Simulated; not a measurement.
# Mg3Ti (Imm2): convergence with wavefunction cutoff

Aim: find how far wavefunction cutoff must go before the results for Mg3Ti settle, at r2SCAN. This setting moves, with any that are tied to it; all else stays.

All numbers are computed with an electronic-structure code; they aren't measurements. Logs are shortened: lines on timing, memory, paths and dates and some standing lists are left out, and cuts for length are marked.

## (1) Starting point

The structure is orthorhombic, space group Imm2 (No. 44). Conventional cell: a = 3.070 Å, b = 10.182 Å, c = 5.422 Å, α = 90.00°, β = 90.00°, γ = 90.00°. Ti (site symmetry mm2) is surrounded by 2 Ti at 3.07 Å and 10 Mg at 3.10 to 3.12 Å. Mg (site symmetry m) is surrounded by 9 Mg at 3.07 to 3.12 Å and 3 Ti at 3.10 to 3.12 Å. Mg (site symmetry mm2) has 8 Mg at 3.07 to 3.12 Å and 4 Ti at 3.11 to 3.12 Å as nearest neighbours.

The cell comes from a database or a generator and needn't be the stable form of this composition.

## (2) With wavefunction cutoff 400 eV

input.yaml reads:

```yaml
crystal:
  lattice:
    - [-1.534823, 5.091084, 2.71122]
    - [1.534823, -5.091084, 2.71122]
    - [1.534823, 5.091084, -2.71122]
  atoms:
    - { symbol: Ti, position: [0.333327, 0.333327, 0.0] }
    - { symbol: Mg, position: [0.250751, 0.0003805, 0.2503705] }
    - { symbol: Mg, position: [0.75001, 0.0003805, 0.7496295] }
    - { symbol: Mg, position: [0.832579, 0.332579, 0.5] }
hamiltonian:
  xc: r2scan
  pseudopotentials: { kind: nc, source: spms }
kpoints:
  mp_grid: { grid: [8, 8, 8] }
scf:
  occupations: { method: gaussian, width: 0.05 }
output:
  forces: true
  stress: true
  eigenvalues: true
basis:
  ecutwfc: "400 eV"
```

Potentials or basis: SPMS NC.

Started as:

```bash
$ dft run input.yaml --threads 2 --pin off --max-ram 5632MiB --backend cpu --events-out ev --progress --plain --runs-dir out
```

Run time: 4.8 s. Hardware: 2 threads of AMD EPYC 9R45 (Zen 5), shared host; peak memory 0.54 GiB.

Results:

```yaml
Free_energy: -6152.6719 eV
Pressure: -2.9 GPa
Largest_force: 0.154 eV/Å
Band_gap_on_the_k_mesh: none (metal or under the smearing width)
```

## (3) With wavefunction cutoff 500 eV

input.yaml: that of step 2 with these lines changed.

```diff
@@ -22,2 +22,2 @@
 basis:
-  ecutwfc: "400 eV"
+  ecutwfc: "500 eV"
```

Potentials or basis: SPMS NC.

Started as:

```bash
$ dft run input.yaml --threads 2 --pin off --max-ram 5632MiB --backend cpu --events-out ev --progress --plain --runs-dir out
```

Run time: 6.1 s. Hardware: 2 threads of AMD EPYC 9R45 (Zen 5), shared host; peak memory 0.58 GiB.

What came out:

```
Free energy            : -6175.3556 eV
Pressure               : -0.2 GPa
Largest force          : 0.081 eV/Å
Band gap on the k mesh : none (metal or under the smearing width)
```

## (4) With wavefunction cutoff 600 eV

input.yaml: that of step 3 with these lines changed.

```diff
@@ -22,2 +22,2 @@
 basis:
-  ecutwfc: "500 eV"
+  ecutwfc: "600 eV"
```

Started as:

```bash
$ dft run input.yaml --threads 2 --pin off --max-ram 5632MiB --backend cpu --events-out ev --progress --plain --runs-dir out
```

Wall time 8.4 s (2 threads of AMD EPYC 9R45 (Zen 5), shared host); peak memory 0.68 GiB.

Results:

```
Free energy            : -6178.9962 eV
Pressure               : -0.6 GPa
Largest force          : 0.086 eV/Å
Band gap on the k mesh : none (metal or under the smearing width)
```

## (5) With wavefunction cutoff 700 eV

input.yaml: that of step 4 with these lines changed.

```diff
@@ -22,2 +22,2 @@
 basis:
-  ecutwfc: "600 eV"
+  ecutwfc: "700 eV"
```

Started as:

```bash
$ dft run input.yaml --threads 2 --pin off --max-ram 5632MiB --backend cpu --events-out ev --progress --plain --runs-dir out
```

Run time: 8.3 s. Hardware: 2 threads of AMD EPYC 9R45 (Zen 5), shared host; peak memory 0.69 GiB.

Results:

```
Free energy            : -6179.3444 eV
Pressure               : -0.6 GPa
Largest force          : 0.085 eV/Å
Band gap on the k mesh : none (metal or under the smearing width)
```

## (6) With wavefunction cutoff 850 eV

input.yaml: that of step 5 with these lines changed.

```diff
@@ -22,2 +22,2 @@
 basis:
-  ecutwfc: "700 eV"
+  ecutwfc: "850 eV"
```

Potentials or basis: SPMS NC.

Started as:

```bash
$ dft run input.yaml --threads 2 --pin off --max-ram 5632MiB --backend cpu --events-out ev --progress --plain --runs-dir out
```

Wall time 12 s (2 threads of AMD EPYC 9R45 (Zen 5), shared host); peak memory 0.84 GiB.

It converged, with:

* Free energy: -6179.3594 eV
* Pressure: -0.6 GPa
* Largest force: 0.085 eV/Å
* Band gap on the k mesh: none (metal or under the smearing width)

## (7) With wavefunction cutoff 1000 eV

input.yaml: that of step 6 with these lines changed.

```diff
@@ -22,2 +22,2 @@
 basis:
-  ecutwfc: "850 eV"
+  ecutwfc: "1000 eV"
```

Started as:

```bash
$ dft run input.yaml --threads 2 --pin off --max-ram 5632MiB --backend cpu --events-out ev --progress --plain --runs-dir out
```

It took 18 s on 2 threads of AMD EPYC 9R45 (Zen 5), shared host; peak memory 0.97 GiB.

The run converged. Its results:

```yaml
Free_energy: -6179.3670 eV
Pressure: -0.6 GPa
Largest_force: 0.085 eV/Å
Band_gap_on_the_k_mesh: none (metal or under the smearing width)
```

## (8) With wavefunction cutoff 1200 eV

input.yaml: that of step 7 with these lines changed.

```diff
@@ -22,2 +22,2 @@
 basis:
-  ecutwfc: "1000 eV"
+  ecutwfc: "1200 eV"
```

Started as:

```bash
$ dft run input.yaml --threads 2 --pin off --max-ram 5632MiB --backend cpu --events-out ev --progress --plain --runs-dir out
```

It took 24 s on 2 threads of AMD EPYC 9R45 (Zen 5), shared host; peak memory 1.2 GiB.

Results (log left out):

| Quantity | Value |
| --- | --- |
| Free energy | -6179.3742 eV |
| Pressure | -0.6 GPa |
| Largest force | 0.085 eV/Å |
| Band gap on the k mesh | none (metal or under the smearing width) |

## (9) With wavefunction cutoff 1400 eV

input.yaml: that of step 8 with these lines changed.

```diff
@@ -22,2 +22,2 @@
 basis:
-  ecutwfc: "1200 eV"
+  ecutwfc: "1400 eV"
```

Potentials or basis: SPMS NC.

Started as:

```bash
$ dft run input.yaml --threads 2 --pin off --max-ram 5632MiB --backend cpu --events-out ev --progress --plain --runs-dir out
```

Run time: 27 s. Hardware: 2 threads of AMD EPYC 9R45 (Zen 5), shared host; peak memory 1.5 GiB.

Results (log left out):

| Property | Result |
| --- | --- |
| Free energy | -6179.3789 eV |
| Pressure | -0.6 GPa |
| Largest force | 0.085 eV/Å |
| Band gap on the k mesh | none (metal or under the smearing width) |

## (10) With wavefunction cutoff 1700 eV

input.yaml: that of step 9 with these lines changed.

```diff
@@ -22,2 +22,2 @@
 basis:
-  ecutwfc: "1400 eV"
+  ecutwfc: "1700 eV"
```

Potentials or basis: SPMS NC.

Started as:

```bash
$ dft run input.yaml --threads 2 --pin off --max-ram 5632MiB --backend cpu --events-out ev --progress --plain --runs-dir out
```

The log of the run:

```text
Warning: hamiltonian.xc reads the kinetic-energy density τ on the library's norm-conserving files, and those of Ti, Mg were made for PBE. This build holds files of Ti, Mg that were made for r²SCAN, which a deck under this functional can read where it names no table (hamiltonian.pseudopotentials.accuracy or source), types no xc_functional and has no exact exchange, max_exx_coeff or level of output.embedding that keeps them out. To compare such runs, type hamiltonian.pseudopotentials: {kind: paw, frozen_core: stored} on both or, where PAW refuses one, {kind: nc, accuracy: standard}
Warning: RAYON_NUM_THREADS=2 ignored (pool sized by the plan → 2); use --threads N
basis.fft_grid_basis auto: the FFT boxes are laid along the combinations [[1, 1, 0], [0, 1, 1], [0, 0, 1]] of the cell's own vectors, 5.422, 3.070 and 5.969 Å long. The dense box has 75×45×81 points. Along the cell's own vectors, as sized, it would have 81×81×81, 1.94 times as many. Of the 4 symmetry operations that the crystal satisfies within crystal.symmetry.tolerance (time reversal apart; of a slab, those that keep its plane) the dense box along the cell's own vectors carries 4, and the one as laid loses 3 of those. basis.fft_grid_basis: typed keeps the cell's own vectors: state it where this run's energies or levels are differenced outside the engine with another run's, or held beside a run that keeps those vectors.
Engine: dft, x86_64-unknown-linux-gnu
Pseudopotentials: kind: nc
Pseudopotential: Ti, nc, valence charge 12, recommended cutoff 707.4960423956879 eV (normal), Ti.nc.paw
Pseudopotential: Mg, nc, valence charge 10, recommended cutoff 761.918814887664 eV (normal), Mg.nc.paw
Functional definition: r2SCAN
  parameter k0 = 0.174
  parameter k1 = 0.065
  parameter a1 = 4.9479
  exchange = r2scan_x(k0 = k0, k1 = k1, a1 = a1)
  correlation = r2scan_c
Crystal: 4 atoms, lattice volume = 84.741 Å³
Basis set: ecut = 1700 eV, 13459 PW (Γ), FFT grids on a1+a2, a2+a3, a3, exchange–correlation on 300×180×324 points (64 copies of the dense FFT grid, shifted against one another)
Bands: 26, of which v1, the nominal top of the filled ones, is band 21 counted from 1 (20 counted from 0)
Symmetry: 4 space group operations
Space group: Imm2 (ITA 44), of the structure as read, at distance tolerance 4.4e-5 Å
k-points: 95 of 512 (time reversal used)
Non-local potential: Ti, projectors of the file, l = 0: 2, l = 1: 2, l = 2: 2
Non-local potential: Mg, projectors of the file, l = 0: 2, l = 1: 2
Initial density: superposition of atomic densities (chi_scale 0.1, normalization cell, long waves kept (reshape's long-wave potential 0.00 eV rms))
Initial wavefunctions: pseudopotential atomic-orbital guess
Functional: x = r2scan, c = r2scan; τ floored in thin density (d = 2e-4 eV/Å³)
iter 1 solved again at ethr=2.85e-3 eV; its pass at ethr=3.10e-3 eV (dr2=1.20e0 eV) is discarded
SCF iter   1: F=—  HF=-6179.449934 eV  |F-HF|=—  |Δ(HF+E_count)|=         —  Δρ=3.67e-2  dr2=1.21e0  dr2_τ=7.29e-1  ethr=2.85e-3  ⟨swp⟩=1.0  Hψ=14369  notcnv=0
preconditioner: auto → Kerker (q_TF=auto, 2.427 Å⁻¹)  [metal: Δε(μ)=0.015 eV  Ē_g=4.046 eV  σ=0.050 eV  W_gap=0.17  n_scr=20 (ndim 8)  ℏωp=12.8 eV  f_vac=0.000  D(μ)=3.97/eV (n_scr^D=38)]
SCF iter   2: F=—  HF=-6179.432834 eV  |F-HF|=—  |Δ(HF+E_count)|=   1.71e-2  Δρ=1.79e-2  dr2=5.41e-1  dr2_τ=4.59e-1  ethr=2.85e-3  ⟨swp⟩=2.6  Hψ=3431  notcnv=0  defer=1
SCF iter   3: F=—  HF=-6179.397162 eV  |F-HF|=—  |Δ(HF+E_count)|=   3.57e-2  Δρ=1.14e-2  dr2=1.71e-1  dr2_τ=4.25e-2  ethr=1.29e-3  ⟨swp⟩=2.0  Hψ=3397  notcnv=0  defer=17
SCF iter   4: F=—  HF=-6179.382914 eV  |F-HF|=—  |Δ(HF+E_count)|=   1.42e-2  Δρ=1.81e-3  dr2=3.43e-3  dr2_τ=3.10e-3  ethr=4.08e-4  ⟨swp⟩=2.3  Hψ=3557  notcnv=0  defer=23
SCF iter   5: F=—  HF=-6179.382646 eV  |F-HF|=—  |Δ(HF+E_count)|=   2.68e-4  Δρ=8.80e-4  dr2=3.84e-4  dr2_τ=7.59e-4  ethr=8.16e-6  ⟨swp⟩=2.1  Hψ=4391  notcnv=0  defer=23
SCF iter   6: F=—  HF=-6179.382604 eV  |F-HF|=—  |Δ(HF+E_count)|=   4.20e-5  Δρ=2.21e-4  dr2=5.07e-5  dr2_τ=1.12e-4  ethr=9.14e-7  ⟨swp⟩=2.4  Hψ=4323  notcnv=0  defer=23
SCF iter   7: F=—  HF=-6179.382709 eV  |F-HF|=—  |Δ(HF+E_count)|=   1.05e-4  Δρ=5.48e-5  dr2=1.77e-6  dr2_τ=2.33e-6  ethr=1.21e-7  ⟨swp⟩=2.0  Hψ=2851  notcnv=0  defer=23
SCF iter   8: F=—  HF=-6179.382709 eV  |F-HF|=—  |Δ(HF+E_count)|=   3.09e-7  Δρ=8.05e-6  dr2=4.30e-8  dr2_τ=2.35e-7  ethr=2.38e-10  ⟨swp⟩=7.4  Hψ=15039  notcnv=0
SCF iter   9: F=-6179.382709 eV  HF=-6179.382709 eV  |F-HF|=5.60e-10  |Δ(HF+E_count)|=   6.63e-9  Δρ=2.25e-6  dr2=3.81e-9  dr2_τ=5.02e-9  ethr=1.02e-10  ⟨swp⟩=4.0  Hψ=8894  notcnv=0
SCF 1 converged in 9 iterations: F = -6179.382709 eV  dr2 = 3.81e-9
SCF converged after 9 iterations
Free energy (F): -6179.382709 eV
Harris-Foulkes:  -6179.382709 eV  (|F-HF|=5.60e-10)
Internal energy: -6179.378066 eV  (E = F + TS)
E sigma→0 (E₀):  -6179.380388 eV
Entropy (-TS):   -0.004644 eV (-1.161 meV/atom)
Fermi energy:    7.416158 eV
--- Per-component energies (eV) ---
  E_band       = -1297.979570
  E_kinetic    = 2842.390430
  E_local      = -6080.234609  (includes V_loc(G=0)·N_el)
  E_nonlocal   = -592.640447
  E_hartree    = 1811.153360
  E_xc         = -836.725307
  E_vxc        = -1178.497556  (∫ρ·V_xc dr)
  E_vtau       = 88.696187  (kinetic-family band-sum trace: ∫τ·v_τ [+ j·A + Jᵃ·Aᵃ] dr)
  E_ewald      = -3323.321493
  E_smearing   = -0.004644  (= −TS)
  E_closure    = -0.000000  (closes the sum)
  Σ components = -6179.382709   (vs F -6179.382709, Δ=0.00e0)
--- Forces (eV/Å), atoms counted from 1 ---
  atom   1  Ti     0.00000000     0.00000000     0.00664288
  atom   2  Mg     0.00000000     0.06780086     0.03930943
  atom   3  Mg     0.00000000    -0.06780086     0.03930943
  atom   4  Mg     0.00000000     0.00000000    -0.08526575
  max |Σ_I F_I| component: 4.00e-6 eV/Å
--- Stress (GPa, compression-positive) ---
       -2.668509       0.000000       0.000000
        0.000000       0.360895       0.000000
        0.000000       0.000000       0.408600
  P = ⅓ Tr σ = -0.6330 GPa (-6.330 kbar)
--- Band table (eV; the first three rows and the last of 95) ---
  k-point 0: bands = ["-71.4029", "-71.4001", "-71.1098", "-53.0226", "-36.2599", "-36.2310", "-36.2212", "-36.2132", "-36.1790", "-36.1679", "-35.9732", "-35.9231", "-35.8871", "-27.7516", "-27.6378", "-27.4856", "0.2674", "5.6532", "5.9347", "6.0910", "6.3568", "6.8274", "7.0669", "9.3120", "9.4645", "9.5149"]
  k-point 1: bands = ["-71.4026", "-71.4000", "-71.1096", "-53.0197", "-36.2583", "-36.2316", "-36.2249", "-36.2175", "-36.1782", "-36.1679", "-35.9730", "-35.9271", "-35.8867", "-27.7484", "-27.6346", "-27.5165", "0.5665", "5.4654", "6.2117", "6.4044", "6.6588", "7.0329", "7.1174", "9.2738", "9.3971", "9.8165"]
  k-point 2: bands = ["-71.4016", "-71.3997", "-71.1090", "-53.0127", "-36.2539", "-36.2338", "-36.2336", "-36.2281", "-36.1760", "-36.1683", "-35.9724", "-35.9368", "-35.8858", "-27.7406", "-27.6270", "-27.5905", "1.4472", "5.5691", "6.5611", "6.7163", "7.2094", "7.5565", "7.7784", "8.6732", "9.5994", "10.5945"]
  k-point 94: bands = ["-71.4029", "-71.4001", "-71.1098", "-53.0226", "-36.2592", "-36.2309", "-36.2212", "-36.2132", "-36.1782", "-36.1678", "-35.9745", "-35.9231", "-35.8874", "-27.7517", "-27.6384", "-27.4855", "1.7008", "1.9792", "5.1470", "5.6953", "7.1865", "7.4506", "9.0369", "9.3143", "9.4841", "11.1007"]
```

Run time: 38 s. Hardware: 2 threads of AMD EPYC 9R45 (Zen 5), shared host; peak memory 1.8 GiB.

Results:

| Property | Result |
| --- | --- |
| Free energy | -6179.3827 eV |
| Pressure | -0.6 GPa |
| Largest force | 0.085 eV/Å |
| Band gap on the k mesh | none (metal or under the smearing width) |

## (11) The series at a glance

| wavefunction cutoff | energy less the tightest run, at zero smearing (meV/atom) | pressure (GPa) | largest force (eV/Å) | SCF cycles | CPU time (s) | peak memory (GiB) |
| --- | --- | --- | --- | --- | --- | --- |
| 400 eV | 6677.72 | -2.85 | 0.154 | 9 | 9.5 | 0.54 |
| 500 eV | 1006.77 | -0.17 | 0.081 | 9 | 12 | 0.58 |
| 600 eV | 96.63 | -0.65 | 0.086 | 9 | 17 | 0.68 |
| 700 eV | 9.58 | -0.62 | 0.085 | 8 | 16 | 0.69 |
| 850 eV | 5.83 | -0.62 | 0.085 | 8 | 24 | 0.84 |
| 1000 eV | 3.92 | -0.63 | 0.085 | 9 | 35 | 0.97 |
| 1200 eV | 2.13 | -0.63 | 0.085 | 9 | 48 | 1.2 |
| 1400 eV | 0.96 | -0.63 | 0.085 | 9 | 54 | 1.5 |
| 1700 eV | 0.00 | -0.63 | 0.085 | 9 | 76 | 1.8 |

Against the tightest run, the energy stays within 1 meV/atom from 1400 eV on; the pressure stays within 0.1 GPa from 600 eV on; the largest force stays within 0.005 eV/Å from 500 eV on. The tightest run that finished is the yardstick and may itself not be fully converged.

Caveats: the meta-GGA runs on potentials made for a GGA; the potentials were made for another functional, which shifts forces and pressure.
